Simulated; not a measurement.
BN:

```
N B
1.0
     2.49824    0.00000    0.00000
    -1.24912    2.16354    0.00000
     0.00000    0.00000    6.63570
N B
2 2
Direct
  0.66667 0.33333 0.25000
  0.33333 0.66667 0.75000
  0.66667 0.33333 0.75000
  0.33333 0.66667 0.25000
```

Base run:

- Program: an electronic-structure code
- Functional: PBE
- Potentials or basis: all-electron LAPW, scalar-relativistic
- Cutoff: 480 eV
- Density cutoff: 1921 eV
- Basis error allowed: 0.002 eV/atom
- k mesh: 12 × 12 × 4
- Occupations: fermi-dirac, width 0.05 eV
- Spin: no spin polarisation

Its results: band gap on the k mesh 4.29 eV, indirect (least direct gap 4.66 eV); pressure 5.0 GPa.

Task: After a change of settings the same cell gave: band gap on the k mesh 4.84 eV, indirect (least direct gap 5.28 eV); pressure 1.1 GPa. Which change was it?
A. functional from PBE to r2SCAN
B. functional from PBE to PBEsol
C. functional from PBE to PBEsol; basis error allowed from 0.002 eV/atom to 0.001 eV/atom
D. basis error allowed from 0.002 eV/atom to 0.001 eV/atom

Result: A.

r2SCAN gives the wider gap, since meta-GGAs in the generalised Kohn-Sham scheme recover part of the derivative discontinuity.

Caveats: this functional lacks dispersion, which binds the layers, so the pressure and a relaxed spacing across them are unreliable (some runs).

Not every run made on this cell is shown here.

Run times: 8 timed runs behind this (inputs of 4 atoms) needed 6.1 to 18 s of wall time each (median 12 s), on 2 threads of various Arm Neoverse and Intel Xeon processors. Of these: PBEsol single point, 6.1 s; PBEsol band structure (3 runs), 7.9 to 11 s each; PBE band structure, 13 s; r2SCAN band structure, 14 s; PBE single point, 18 s. Each time covers all that its run computed. The hosts were shared, and the program was a development build.
